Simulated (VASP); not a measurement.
# CuCl2 (I4/mmm) in VASP: single point with RPBE+U

Aim: the single point of CuCl2 with RPBE+U.

Everything below comes from runs of VASP 6.6.1. Logs are shortened: lines on timing, memory, paths and dates and some standing lists are left out, and cuts for length are marked.

## (1) The crystal as given

It takes space group I4/mmm (No. 139, tetragonal). Conventional cell: a = 4.510 Å, b = 4.510 Å, c = 13.720 Å, α = 90.00°, β = 90.00°, γ = 90.00°. Around Cu (site symmetry 4/mmm) lie 4 Cl at 2.25 Å. Cl (site symmetry mmm) has 2 Cu at 2.25 Å as nearest neighbours.

Measurements of this composition are mostly on another form, of space group No. 12.

## (2) Single point, RPBE+U

The input, run.py:

```python
from ase.calculators.vasp import Vasp
from ase.dft.bandgap import bandgap
from ase.spacegroup import crystal

atoms = crystal(
    ['Cu', 'Cl'],
    basis=[[0.0, 0.0, 0.0], [0.5, 0.0, 0.0]],
    spacegroup=139,
    setting=1,
    cellpar=[4.509718, 4.509718, 13.719806, 90.0, 90.0, 90.0],
    primitive_cell=True,
)
calc = Vasp(
    directory='calc',
    xc='rpbe',
    pp='PBE',
    setups={'base': 'minimal', 'Cu': '_GW', 'Cl': '_GW'},
    prec='Accurate',
    encut=550,
    ediff=1e-06,
    ismear=-5,
    sigma=0.05,
    lreal=False,
    lasph=True,
    nelm=100,
    algo='Normal',
    isif=2,
    lwave=False,
    lcharg=True,
    lmaxmix=4,
    ldautype=2,
    ldauprint=1,
    lelf=True,
    lvhar=True,
    ldau_luj={'Cu': {'L': 2, 'U': 5, 'J': 0}},
    kpts=[8, 8, 8],
    gamma=True,
    nbands=20,
)
atoms.calc = calc

print('energy (eV):', atoms.get_potential_energy())
print('free energy (eV):', atoms.get_potential_energy(force_consistent=True))
print('forces (eV/A):')
print(atoms.get_forces())
print('stress (eV/A^3, Voigt):', atoms.get_stress())
print('Fermi level (eV):', calc.get_fermi_level())
gap, top, bottom = bandgap(calc)
print('band gap (eV):', gap, 'from (spin, k, band)', top, 'to', bottom)
```

Potentials or basis: VASP PAW PBE potentials, release 64 (Cu_GW, Cl_GW).

Launch:

```sh
$ python run.py
```

The program printed:

```text
energy (eV): -6.50975526
free energy (eV): -6.50975526
forces (eV/A):
[[ 0. -0. -0.]
 [-0.  0.  0.]
 [-0. -0.  0.]]
stress (eV/A^3, Voigt): [-0.00193983 -0.00193983  0.00497706 -0.         -0.         -0.        ]
Fermi level (eV): -3.45166718
band gap (eV): 0.0 from (spin, k, band) (None, None, None) to (None, None, None)
```

OUTCAR:

```text
ENCUT = 550.000000
   EDIFF = 1.00e-06
   GGA = RP
   PREC = Accurate
   ISIF = 2
   ISMEAR = -5
   NELM = 100
   LASPH = .TRUE.
   LREAL = .FALSE.

 ion  position               nearest neighbor table
   1  0.000  0.000  0.000-   2 2.25   3 2.25   2 2.25   3 2.25
   2  0.000  0.500  0.500-   1 2.25   1 2.25
   3  0.500  0.000  0.500-   1 2.25   1 2.25

  LATTYP: Found a body centered tetragonal cell.
 ALAT       =     4.5097180000
 C/A-ratio  =     3.0422758141

  Lattice vectors:

 A1 = (  -2.2548590000,   2.2548590000,   6.8599030000)
 A2 = (   2.2548590000,  -2.2548590000,   6.8599030000)
 A3 = (   2.2548590000,   2.2548590000,  -6.8599030000)

Analysis of symmetry for initial positions (statically):
=====================================================================
 Subroutine PRICEL returns:
 Original cell was already a primitive cell.

 Routine SETGRP: Setting up the symmetry group for a
 body centered tetragonal supercell.

 Subroutine GETGRP returns: Found 16 space group operations
 (whereof 16 operations were pure point group operations)
 out of a pool of 16 trial point group operations.

The static configuration has the point symmetry D_4h.

Analysis of symmetry for dynamics (positions and initial velocities):
=====================================================================
 Subroutine PRICEL returns:
 Original cell was already a primitive cell.

[... 183 lines left out ...]
  o =  1.0293  v =  0.0000  0.9880  0.0000  0.1541 -0.0000  0.0000  0.0000  0.0000  0.0000  0.0000      0.0000  0.0000  0.0000  0.0000  0.0000  0.0000  0.0000  0.0000  0.0000  0.0000
  o =  1.0362  v =  1.0000  0.0000  0.0000  0.0000  0.0000  0.0000  0.0000  0.0000  0.0000  0.0000      0.0000  0.0000  0.0000  0.0000  0.0000  0.0000  0.0000  0.0000  0.0000  0.0000
  o =  1.0362  v =  0.0000  0.0000  0.0000  0.0000  0.0000  1.0000  0.0000  0.0000  0.0000  0.0000      0.0000  0.0000  0.0000  0.0000  0.0000  0.0000  0.0000  0.0000  0.0000  0.0000

 number of electron      25.0000002 magnetization

 Free energy of the ion-electron system (eV)
  ---------------------------------------------------
  ext. energy  EPLUGINS =         0.00000000
  ---------------------------------------------------
  free energy    TOTEN  =        -6.50975526 eV

  energy without entropy =       -6.50975526  energy(sigma->0) =       -6.50975526

 E-fermi :  -3.4517     XC(G=0):  -5.2616

 val. band max:       -3.4494744037   @ k =  -0.3750   0.3750   0.0000
 cond. band min:      -3.2911944577   @ k =   0.5000   0.3750   0.0000
 fundamental gap:      0.1582799460
 Fermi energy:        -3.4516671842

 k-point     1 :       0.0000    0.0000    0.0000
  band No.  band energies     occupation
      1     -17.9070      2.00000
      2     -16.8565      2.00000
      3      -6.9821      2.00000
      4      -6.9012      2.00000
      5      -6.9012      2.00000
      6      -6.6267      2.00000
[... 541 lines left out ...]
     19       6.6469      0.00000
     20       7.4477      0.00000

 [... further k-points ...]

------------------------ aborting loop because EDIFF is reached ----------------------------------------

  FORCE on cell =-STRESS in cart. coord.  units (eV):
  Direction    XX          YY          ZZ          XY          YZ          ZX
  --------------------------------------------------------------------------------------
  -------------------------------------------------------------------------------------
  Total        0.2706325      0.2706325     -0.6943678      0.0000000      0.0000000      0.0000000
  in kB        3.1079479      3.1079479     -7.9741317      0.0000000      0.0000000      0.0000000
  external PRESSURE =      -0.5860786 kB  Pullay stress =       0.0000000 kB

 VOLUME and BASIS-vectors are now :
 -----------------------------------------------------------------------------
  energy-cutoff  :      550.00
  volume of cell :      139.51
      direct lattice vectors                 reciprocal lattice vectors
    -2.254859000  2.254859000  6.859903000     0.000000000  0.221743355  0.072887328
     2.254859000 -2.254859000  6.859903000     0.221743355  0.000000000  0.072887328
     2.254859000  2.254859000 -6.859903000     0.221743355  0.221743355  0.000000000

 POSITION                                       TOTAL-FORCE (eV/Angst)
 -----------------------------------------------------------------------------------
      0.00000      0.00000      0.00000         0.000000     -0.000000     -0.000000
      2.25486      0.00000      0.00000        -0.000000      0.000000      0.000000
      0.00000      2.25486      0.00000        -0.000000     -0.000000      0.000000
 -----------------------------------------------------------------------------------
    total drift:                                0.000000     -0.000000     -0.000000

  FREE ENERGIE OF THE ION-ELECTRON SYSTEM (eV)
  ---------------------------------------------------
  free  energy   TOTEN  =        -6.5097552551 eV

  energy  without entropy=       -6.5097552551  energy(sigma->0) =       -6.50975526
```

INCAR:

```text
ENCUT = 550.000000
SIGMA = 0.050000
EDIFF = 1.00e-06
ALGO = Normal
GGA = RP
PREC = Accurate
ISIF = 2
ISMEAR = -5
LDAUPRINT = 1
LDAUTYPE = 2
LMAXMIX = 4
NBANDS = 20
NELM = 100
LASPH = .TRUE.
LCHARG = .TRUE.
LELF = .TRUE.
LVHAR = .TRUE.
LWAVE = .FALSE.
LREAL = .FALSE.
LDAU = .TRUE.
LDAUL = 2 -1
LDAUU = 5.000 0.000
LDAUJ = 0.000 0.000
```

Run time: 6.6 min. Hardware: 1 thread of Intel Xeon Platinum 8259CL at 2.50GHz (Skylake/Cascade Lake), shared host; peak memory 0.62 GiB.

What came out:

```yaml
Free_energy: -6.5098 eV
Pressure: -0.1 GPa
Band_gap_on_the_k_mesh: none (metal or under the smearing width)
```

Stress tensor (GPa, compression positive):
```
 0.31  0.00  0.00
 0.00  0.31  0.00
 0.00  0.00 -0.80
```

Levels at points of the mesh, in eV from the Fermi level:
```
           k point  band 10  band 11  band 12  band 13  band 14  band 15  band 16  band 17
(0.00, 0.00, 0.00)    -2.13    -0.85    -0.52    -0.52     3.89     5.80     8.26     9.32
(0.50, 0.00, 0.00)    -1.49    -0.99    -0.89    -0.83     6.71     6.77     8.18     8.19
(0.50, 0.50, 0.00)    -0.85    -0.84     0.30     1.59     5.92     8.46     8.50     8.54
(0.50, 0.50, 0.50)    -2.15    -0.85    -0.52    -0.52     4.06     6.01     7.47     9.94
```

Eigenvalues of the final occupation matrices:
| site | spin | trace | eigenvalues |
| --- | --- | --- | --- |
| site 1 d | 1 | 5.03 | 0.90 1.03 1.03 1.03 1.04 |
| site 1 d | 2 | 5.03 | 0.90 1.03 1.03 1.03 1.04 |

Caveat: the PAW data sets were made with another functional, which shifts forces and pressure a little; an odd number of electrons without spin polarisation forces a metal; a magnetic or distorted state may lie lower; the run has no spin polarisation; U without spin polarisation on a metal has little footing; tetrahedron occupations give inexact forces and stress in metals.

## (3) The reference run

An earlier run on the cell as given: functional PBE; potentials or basis VASP PAW PBE potentials, release 64 (Cu, Cl); cutoff 520 eV; k mesh 8 × 8 × 8; occupations fermi-dirac, width 0.05 eV; no spin polarisation.

* Pressure: 0.3 GPa
* Band gap on the k mesh: none (metal or under the smearing width)
